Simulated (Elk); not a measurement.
TbCd: Kohn–Sham core eigenvalues

```yaml
crystal:
  lattice:
    - [3.74149, 0.00000, 0.00000]
    - [0.00000, 3.74149, 0.00000]
    - [0.00000, 0.00000, 3.74149]
  atoms:
    - { symbol: Tb, position: [0.50000, 0.50000, 0.50000] }
    - { symbol: Cd, position: [0.00000, 0.00000, 0.00000] }
```

Atom numbers follow the list: Tb1, Cd2.

The cell is the one relaxed in the Materials Project (mp-721), not relaxed further here; entries there can be hypothetical.

Semilocal functionals without a Hubbard term describe localised f shells poorly; where the shell is localised, the real material differs.

Runs of this kind can end on a higher state of the open shell or of the magnetic order, so this needn't be the ground state of the method.

These are results of Elk 11.2.3 with local patches, DFT, PBE, all-electron APW+lo, Dirac cores, scalar-relativistic bands, not measurements.

Settings: a Γ-centred 8×8×8 k mesh, Fermi–Dirac smearing of 0.0272 eV, R·Kmax = 8 on the mean sphere radius, lmax = 10, spin-polarised from start moments Tb1 up, ending with a cell moment of 5.95 μB; no run of a second program bears this one out, and levels, gaps and moments can depend on Elk's basis and start.

Levels are Kohn–Sham eigenvalues in eV below the Fermi level. Cores are solved by the Dirac equation on point nuclei, without Breit or QED terms; the bands are scalar-relativistic. These are initial-state values: measured binding energies are usually larger (except deep s levels of the heaviest atoms), while splittings and shifts carry over better.

Tb1 (sphere radius 2.80 bohr, 63.06 e inside): 1s 51805.5, 2s 8582.9, 2p1/2 8155.5, 2p3/2 7408.9, 3s 1903.73, 3p1/2 1718.08, 3p3/2 1563.96, 3d3/2 1244.45, 3d5/2 1210.83, 4s 376.73, 4p1/2 303.97, 4p3/2 269.58, 4d3/2 149.82, 4d5/2 143.59
Cd2 (sphere radius 2.60 bohr, 46.74 e inside): 1s 26506.9, 2s 3931.7, 2p1/2 3659.9, 2p3/2 3467.5, 3s 730.35, 3p1/2 621.45, 3p3/2 587.08, 3d3/2 394.44, 3d5/2 387.45, 4s 102.70

Question: What are the spin–orbit splittings of the core shells of Cd2?

Answer: 2p 192.4 eV, 3p 34.4 eV, 3d 7.0 eV.

Cost: the Elk run behind this (2 atoms in its input) took 2.9 min (wall time) on one thread (processor not recorded).
